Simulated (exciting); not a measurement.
# TaS2 (P-3m1) in exciting: further runs, part 2 of 3

exciting sodium. Earlier steps stand in the parts before.

## (3) Optical spectrum, LDA+TS (volume scaled by 1.15)

input.xml

```xml
<input>
  <title>TaS2</title>
  <structure speciespath="./" tshift="false" cartesian="true">
    <crystal scale="1.88972612463">
      <basevect>3.509760003100 0.000000000000 0.000000000000</basevect>
      <basevect>-1.754880001600 3.039541323900 0.000000000000</basevect>
      <basevect>0.000000000000 0.000000000000 6.139460781600</basevect>
    </crystal>
    <species speciesfile="Ta.xml" rmt="2.3">
      <atom coord="0.000000000000 0.000000000000 0.000000000000"/>
    </species>
    <species speciesfile="S.xml" rmt="1.9">
      <atom coord="3.316242584812 1.914633548693 8.701424572579"/>
      <atom coord="-0.000000000395 3.829267097960 2.900474857526"/>
    </species>
  </structure>
  <groundstate do="fromscratch" ngridk="5 5 3" rgkmax="6.5" gmaxvr="14" lmaxapw="10" lmaxmat="10" lmaxvr="8" xctype="LDA_PW" stype="Fermi Dirac" swidth="0.00036749" nempty="38" ValenceRelativity="iora*" epsengy="1e-05" epspot="1e-05" maxscl="60" outputlevel="low" vkloff="0 0 0.5"/>
  <properties>
    <TSvdW/>
    <momentummatrix/>
    <dielmat intraband="false" scissor="0.036749" wmax="0.5" wgrid="200" swidth="0.007" tevout="true">
      <epscomp>1 1</epscomp>
      <epscomp>2 2</epscomp>
      <epscomp>3 3</epscomp>
    </dielmat>
  </properties>
</input>
```

Potentials or basis: all-electron LAPW+lo, shipped species files, valence relativity iora*.

Started as:

```console
$ OMP_NUM_THREADS=1 exciting_smp
```

INFO.OUT:

```text
================================================================================
EXCITING SODIUM started
[... 10 lines left out ...]

 Lattice vectors (cartesian) :
      6.6324851690      0.0000000000      0.0000000000
     -3.3162425846      5.7439006467      0.0000000000
      0.0000000000      0.0000000000     11.6018994301

 Reciprocal lattice vectors (cartesian) :
      0.9473349954      0.5469441146     -0.0000000000
      0.0000000000      1.0938882292      0.0000000000
      0.0000000000     -0.0000000000      0.5415652277

 Unit cell volume                           :     441.9898572050
 Brillouin zone volume                      :       0.5612124563

 Species :    1 (Ta)
     parameters loaded from                 :    Ta.xml
     name                                   :    tantalum

     atomic positions (cartesian) :
       1 :   0.00000000  0.00000000  0.00000000

 Species :    2 (S)
     parameters loaded from                 :    S.xml
     name                                   :    sulphur

     atomic positions (cartesian) :
       1 :   3.31624258  1.91463355  8.70142457
       2 :  -0.00000000  3.82926710  2.90047486

 Total number of atoms per unit cell        :       3

 Spin treatment                             :    spin-unpolarised

 Number of Bravais lattice symmetries       :      24
 Number of crystal symmetries               :      12

 k-point grid                               :       5    5    3
 k-point offset :       0.000000  0.000000  0.500000
 Total number of k-points                   :      12
 k-point set is reduced with crystal symmetries

 R^MT_min * |G+k|_max (rgkmax)              :       6.50000000

 G-vector grid sizes                        :      30    30    54
 Total number of G-vectors                  :   20505

 Total nuclear charge                       :    -105.00000000
 Total electronic charge                    :     105.00000000

 Number of empty states                     :      38
 Total number of valence states             :      58

 Exchange-correlation type                  :       3
     Perdew-Wang, Phys. Rev. B 45, 13244 (1992)

 Smearing scheme                            :    Fermi-Dirac
 Smearing width                             :       0.00036749

++++++++++++++++++++++++++++++++++++++++++++++++++++++++++++++++++++++++++++++++
+ Ending initialization                                                        +
++++++++++++++++++++++++++++++++++++++++++++++++++++++++++++++++++++++++++++++++

********************************************************************************
* Groundstate module started                                                   *
********************************************************************************
 Output level for this task is set to low

++++++++++++++++++++++++++++++++++++++++++++++++++++++++++++++++++++++++++++++++
[... 5 lines left out ...]
+ SCF iteration number :    1                                                  +
++++++++++++++++++++++++++++++++++++++++++++++++++++++++++++++++++++++++++++++++
 Total energy                               :    -16391.03006994
 _______________________________________________________________
 Fermi energy                               :         0.24495797
 DOS at Fermi energy (states/Ha/cell)       :        81.63467311
 Electron charge: Core leakage              :         0.00105600

++++++++++++++++++++++++++++++++++++++++++++++++++++++++++++++++++++++++++++++++
+ SCF iteration number :    2                                                  +
++++++++++++++++++++++++++++++++++++++++++++++++++++++++++++++++++++++++++++++++
 Total energy                               :    -16414.49134422
 _______________________________________________________________
 Fermi energy                               :         0.22111429
 DOS at Fermi energy (states/Ha/cell)       :        73.58954658
 Electron charge: Core leakage              :         0.00106793

 RMS change in effective potential (target) :  0.269325E-01  ( 0.100000E-04)
 Absolute change in total energy   (target) :   23.4613      ( 0.100000E-04)
 Charge distance                   (target) :  0.110027E-01  ( 0.100000E-04)

++++++++++++++++++++++++++++++++++++++++++++++++++++++++++++++++++++++++++++++++
+ SCF iteration number :    3                                                  +
++++++++++++++++++++++++++++++++++++++++++++++++++++++++++++++++++++++++++++++++
 Total energy                               :    -16412.71243835
 _______________________________________________________________
 Fermi energy                               :         0.22397370
 DOS at Fermi energy (states/Ha/cell)       :        72.96861248
 Electron charge: Core leakage              :         0.00106489

 RMS change in effective potential (target) :  0.150496E-01  ( 0.100000E-04)
 Absolute change in total energy   (target) :   1.77891      ( 0.100000E-04)
 Charge distance                   (target) :  0.176171E-02  ( 0.100000E-04)

++++++++++++++++++++++++++++++++++++++++++++++++++++++++++++++++++++++++++++++++
+ SCF iteration number :    4                                                  +
++++++++++++++++++++++++++++++++++++++++++++++++++++++++++++++++++++++++++++++++
 Total energy                               :    -16415.64658443
 _______________________________________________________________
 Fermi energy                               :         0.21536710
 DOS at Fermi energy (states/Ha/cell)       :        73.76228066
 Electron charge: Core leakage              :         0.00105158

 RMS change in effective potential (target) :  0.165166E-01  ( 0.100000E-04)
 Absolute change in total energy   (target) :   2.93415      ( 0.100000E-04)
 Charge distance                   (target) :  0.273556E-02  ( 0.100000E-04)
[... 101 lines left out ...]
 RMS change in effective potential (target) :  0.139533E-07  ( 0.100000E-04)
 Absolute change in total energy   (target) :  0.229815E-04  ( 0.100000E-04)
 Charge distance                   (target) :  0.357784E-07  ( 0.100000E-04)

++++++++++++++++++++++++++++++++++++++++++++++++++++++++++++++++++++++++++++++++
+ SCF iteration number :   13                                                  +
++++++++++++++++++++++++++++++++++++++++++++++++++++++++++++++++++++++++++++++++
 Total energy                               :    -16413.01340761
 _______________________________________________________________
 Fermi energy                               :         0.22121855
 DOS at Fermi energy (states/Ha/cell)       :        72.72568496
 Electron charge: Core leakage              :         0.00105362

 RMS change in effective potential (target) :  0.342964E-07  ( 0.100000E-04)
 Absolute change in total energy   (target) :  0.683392E-05  ( 0.100000E-04)
 Charge distance                   (target) :  0.708122E-08  ( 0.100000E-04)

++++++++++++++++++++++++++++++++++++++++++++++++++++++++++++++++++++++++++++++++
+ SCF iteration number :   14                                                  +
++++++++++++++++++++++++++++++++++++++++++++++++++++++++++++++++++++++++++++++++
 Total energy                               :    -16413.01340039
 _______________________________________________________________
 Fermi energy                               :         0.22121856
 DOS at Fermi energy (states/Ha/cell)       :        72.72546949
 Electron charge: Core leakage              :         0.00105362

 RMS change in effective potential (target) :  0.589057E-08  ( 0.100000E-04)
 Absolute change in total energy   (target) :  0.722307E-05  ( 0.100000E-04)
 Charge distance                   (target) :  0.418418E-08  ( 0.100000E-04)

++++++++++++++++++++++++++++++++++++++++++++++++++++++++++++++++++++++++++++++++
| Convergency criteria checked for the last 2 iterations                       +
| Convergence targets achieved. Performing final SCF iteration                 +
++++++++++++++++++++++++++++++++++++++++++++++++++++++++++++++++++++++++++++++++
 Total energy                               :    -16413.01340337
 _______________________________________________________________
 Fermi energy                               :         0.22121855
 DOS at Fermi energy (states/Ha/cell)       :        72.72558863
 Electron charge: Core leakage              :         0.00105362

++++++++++++++++++++++++++++++++++++++++++++++++++++++++++++++++++++++++++++++++
[... 12 lines left out ...]
| EXCITING SODIUM stopped                                                      =
================================================================================
```

Results:

```yaml
Dispersion_energy_per_atom: -0.262 eV
```

Levels at points of the mesh, in eV from the Fermi level:
```
           k point  band 15  band 16  band 17  band 18  band 19  band 20  band 21  band 22  band 23  band 24
(0.00, 0.00, 0.50)    -3.74    -3.74    -3.19    -0.98    -0.98     0.00     0.00     0.85     3.77     3.77
```

Dielectric function (mean over the directions given):
```tsv
energy (eV)	real part	imaginary part
0.27	11.70	0.15
0.68	12.28	0.44
1.16	14.04	1.25
1.63	18.95	6.06
2.04	4.03	16.54
2.52	1.63	5.84
2.99	4.62	2.73
3.47	7.42	4.25
3.88	6.00	5.63
4.35	6.42	3.41
4.83	8.17	6.24
5.24	8.02	6.39
5.71	6.63	8.32
6.19	5.66	12.07
6.67	0.84	9.37
7.08	2.30	8.11
7.55	-1.06	8.68
8.03	-1.04	6.10
8.50	-0.49	5.68
8.91	-1.44	6.24
9.39	-0.82	5.59
9.86	-2.20	4.49
10.27	-1.88	3.75
10.75	-1.37	3.18
11.22	-1.43	3.36
11.70	-1.65	1.96
12.11	-0.93	2.17
12.59	-0.86	1.88
13.06	-0.17	2.14
13.54	-0.42	2.63
```

Caveat: the k mesh is coarse (spacing up to 0.41 Å⁻¹), so the values aren't converged; the dispersion energy is computed afterwards and isn't part of the total energy; the intraband (Drude) term of the metal is left out; the scissor shift is a trial value, not fitted to this crystal; spectra need much finer meshes, so this one isn't converged; independent-particle spectra lack excitons. Spin-orbit coupling is left out, which matters for the levels of Ta.

## (4) Equation of state, PBEsol, 17.85 Å³/atom (volume scaled by 0.94)

input.xml

```xml
<input>
  <title>TaS2</title>
  <structure speciespath="./" tshift="false">
    <crystal scale="6.2013506942">
      <basevect>1.000000000004 0.000000000000 0.000000000000</basevect>
      <basevect>-0.500000000002 0.866025403788 0.000000000000</basevect>
      <basevect>0.000000000000 0.000000000000 1.749253731356</basevect>
    </crystal>
    <species speciesfile="Ta.xml" rmt="2.3">
      <atom coord="0.000000000000 0.000000000000 0.000000000000"/>
    </species>
    <species speciesfile="S.xml" rmt="1.9">
      <atom coord="0.666666666700 0.333333333300 0.750000000000"/>
      <atom coord="0.333333333300 0.666666666700 0.250000000000"/>
    </species>
  </structure>
  <groundstate do="fromscratch" ngridk="4 4 3" rgkmax="7.5" gmaxvr="14" lmaxapw="10" lmaxmat="10" lmaxvr="8" xctype="GGA_PBE_SOL" stype="Fermi Dirac" swidth="0.00367493" nempty="16" ValenceRelativity="iora*" epsengy="1e-05" epspot="1e-05" maxscl="60" outputlevel="normal"/>
</input>
```

Started as:

```console
$ OMP_NUM_THREADS=1 exciting_smp
```

The run converged. Its results:

```
Free energy                                       : -446776.1792 eV
Band gap on the k mesh                            : none (metal or under the smearing width)
All electrons inside the program's atomic spheres : Ta 70.31; S 13.66 (radii Ta 2.3, S 1.9 bohr)
Density of states at the Fermi level              : 1.25 states/eV per cell
```

Caveat: the k mesh is coarse (spacing up to 0.55 Å⁻¹), so the values aren't converged; the log's total energy holds no entropy term; the free energy is that total less TS from the occupations; this functional lacks dispersion, which binds the layers, so the pressure and a relaxed spacing across them are unreliable.

## (5) Equation of state, PBEsol, 18.23 Å³/atom (volume scaled by 0.96)

input.xml: that of step 4 with these lines changed.

```diff
@@ -3,6 +3,6 @@
   <structure speciespath="./" tshift="false">
-    <crystal scale="6.2013506942">
-      <basevect>1.000000000004 0.000000000000 0.000000000000</basevect>
-      <basevect>-0.500000000002 0.866025403788 0.000000000000</basevect>
-      <basevect>0.000000000000 0.000000000000 1.749253731356</basevect>
+    <crystal scale="6.2450236169">
+      <basevect>0.999999999996 0.000000000000 0.000000000000</basevect>
+      <basevect>-0.499999999998 0.866025403801 0.000000000000</basevect>
+      <basevect>0.000000000000 0.000000000000 1.749253731328</basevect>
     </crystal>
```

Started as:

```console
$ OMP_NUM_THREADS=1 exciting_smp
```

It converged, with:

- Free energy: -446776.2767 eV
- Band gap on the k mesh: none (metal or under the smearing width)
- All electrons inside the program's atomic spheres: Ta 70.27; S 13.64 (radii Ta 2.3, S 1.9 bohr)
- Density of states at the Fermi level: 1.24 states/eV per cell

Caveat: the k mesh is coarse (spacing up to 0.55 Å⁻¹), so the values aren't converged; the log's total energy holds no entropy term; the free energy is that total less TS from the occupations; this functional lacks dispersion, which binds the layers, so the pressure and a relaxed spacing across them are unreliable.

## (6) Equation of state, PBEsol, 18.60 Å³/atom (volume scaled by 0.98)

input.xml: that of step 5 with these lines changed.

```diff
@@ -3,6 +3,6 @@
   <structure speciespath="./" tshift="false">
-    <crystal scale="6.2450236169">
-      <basevect>0.999999999996 0.000000000000 0.000000000000</basevect>
-      <basevect>-0.499999999998 0.866025403801 0.000000000000</basevect>
-      <basevect>0.000000000000 0.000000000000 1.749253731328</basevect>
+    <crystal scale="6.2880941064">
+      <basevect>0.999999999994 0.000000000000 0.000000000000</basevect>
+      <basevect>-0.499999999982 0.866025403793 0.000000000000</basevect>
+      <basevect>0.000000000000 0.000000000000 1.749253731316</basevect>
     </crystal>
```

Potentials or basis: all-electron LAPW+lo, shipped species files, valence relativity iora*.

Started as:

```console
$ OMP_NUM_THREADS=1 exciting_smp
```

It converged, with:

| Item | Value |
| --- | --- |
| Free energy | -446776.3467 eV |
| Band gap on the k mesh | none (metal or under the smearing width) |
| All electrons inside the program's atomic spheres | Ta 70.23; S 13.63 (radii Ta 2.3, S 1.9 bohr) |
| Density of states at the Fermi level | 1.23 states/eV per cell |

Caveat: the k mesh is coarse (spacing up to 0.55 Å⁻¹), so the values aren't converged; the log's total energy holds no entropy term; the free energy is that total less TS from the occupations; this functional lacks dispersion, which binds the layers, so the pressure and a relaxed spacing across them are unreliable.

(Part 2 of 3 ends here.)
